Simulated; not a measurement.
## ZrGeS (PbFCl-type structure)

**What was measured.** A cell as deposited of tetragonal ZrGeS (space group P4/nmm), temperature not stated, from the Crystallography Open Database (1964), has a, c = 3.626, 8.019 Å and 17.57 Å³/atom.

Computed with an electronic-structure code (plane waves, PAW, 420 eV cutoff): PBE, scalar-relativistic, no spin polarisation, Γ-centred 8×8×4 mesh, 0.05 eV Gaussian smearing; PAW files: the program's generated set soft_2.

```cif
data_structure
_symmetry_space_group_name_H-M 'P4/nmm:1'
_symmetry_Int_Tables_number 129
_cell_length_a 3.6488
_cell_length_b 3.6488
_cell_length_c 8.0888
_cell_angle_alpha 90.000
_cell_angle_beta 90.000
_cell_angle_gamma 90.000
_cell_volume 107.69
loop_
_atom_site_label
_atom_site_type_symbol
_atom_site_symmetry_multiplicity
_atom_site_Wyckoff_symbol
_atom_site_fract_x
_atom_site_fract_y
_atom_site_fract_z
_atom_site_occupancy
Zr1 Zr 2 c 0.50000 0.00000 0.27586 1
Ge1 Ge 2 a 0.00000 0.00000 0.00000 1
S1 S 2 c 0.50000 0.00000 0.62115 1
```

The start was a prototype's sites filled with these elements; the Crystallography Open Database holds the compound in this structure.

The cell above was scaled in volume, and shape and atoms were relaxed at each volume within its symmetry. Energies are counted from the cell above.

Cell and atoms are those of this level's equilibrium.

```
V (Å³/atom)  ΔE (meV/atom)  P (GPa)
      16.96           22.5      7.7
      17.23           11.5      5.3
      17.59            2.8      2.5
      17.95            0.0      0.0
      18.31            2.6     -2.3
      18.67            9.9     -4.3
      19.21              ?        ?
      19.74           56.0     -9.1
```

Task: Fill in the withheld row.

Result: ΔE (meV/atom): 28.9, P (GPa): -6.9.

Task: What do the points give for the equilibrium volume, the bulk modulus and its pressure derivative (third-order Birch–Murnaghan)?

Result: V0 = 17.95 Å³/atom, B0 = 119 GPa, B0′ = 4.6.

B0·V0 = 119.3 GPa × 17.95 Å³ = 13.36 eV/atom sets the scale: near the minimum ΔE ≈ ½ B0 V0 x², with x = V/V0 − 1, and a pressure of 1.2 GPa squeezes the volume by about 1 %. At the ends of the curve: x = −5.5 % predicts 20.2 meV/atom and the run gives 22.5; x = +10.0 % predicts 66.8 meV/atom and the run gives 56.0. Compression costs more and expansion less than the parabola says, since the crystal stiffens as it shrinks; B0′ measures that.

**Comparison.** The computed cell (3.649, 8.089 Å, 17.95 Å³/atom) differs from the database's by +2.1 % in volume, about +0.7 % in length. PBE usually overestimates volumes by a few per cent. The run is a metal.

Wall-clock times with 6 atoms in the input, where recorded: PBE fixed-volume relaxation (7 runs), 12 to 23 s each; PBE single point, 28 s. They ran on 4 threads of Arm Neoverse V1. Launch command: `dft run input.yaml --threads 4 --pin off --max-ram 7168MiB --backend cpu --events-out ev --progress --plain --runs-dir out`. Each time covers all that its run computed. The hosts were shared, and the program was a development build.
